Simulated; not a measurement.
# How stiff is this cell of NbN?

Cell: a COD entry, whose atoms a relaxation with PBE at fixed cell left in place.

```
CELL_PARAMETERS angstrom
2.96700 0.00000 0.00000
-1.48350 2.56950 0.00000
0.00000 0.00000 5.53800
ATOMIC_POSITIONS crystal
Nb 0.33333 0.66667 0.25000
Nb 0.66667 0.33333 0.75000
N 0.00000 0.00000 0.00000
N 0.00000 0.00000 0.50000
```

Sites (sets of like atoms) are named by element and the number of their first atom in this list.

Computed with an electronic-structure code: DFT, PBE, plane waves and PAW, scalar-relativistic, collinear spin, 420 eV cutoff, Γ-centred 18×18×9 k-points, Fermi–Dirac smearing 0.05 eV. Start moments as typed (μB): 2 on each Nb, none on the rest.

The cell is stretched along z (the third Cartesian axis of the run's cell), x and y held, and the ions relax again each time. Tension counts as positive.

| strain along z (%) | stress along z (GPa) | stress along x (GPa) |
| --- | --- | --- |
| -3 | ? | ? |
| -2 | -19.2 | -9.3 |
| -1 | -12.1 | -7.3 |
| 0 | -5.4 | -5.4 |
| +1 | 1.1 | -3.7 |
| +2 | 7.2 | -2.1 |
| +3 | 13.0 | -0.7 |

**Question.** Estimate the row at -3 % from the others.

**Answer.** stress along z (GPa): -26.5; stress along x (GPa): -11.5. Worked: parabolas through the other 6 rows give -26.6 and -11.4 GPa at -3 %. Their slopes at zero strain are 660 GPa (the stiffness along z) and 179 GPa (the coupling of z to x). They hold at this cell, where the calculated pressure is 5.4 GPa, and with no gap in the run.

All values belong to this cell and structure model. The start moments die out, and the run ends without spin.

Time and hardware: 7 timed runs behind this (inputs of 4 atoms) took 16 to 19 s of wall time each (median 18 s), on one thread of AMD EPYC 9R14 (Zen 4). Launch command: `dft run input.yaml --threads 1 --pin off --max-ram 3072MiB --backend cpu --events-out ev --progress --plain --runs-dir out`. The hosts were shared with other jobs. The program was a development build.
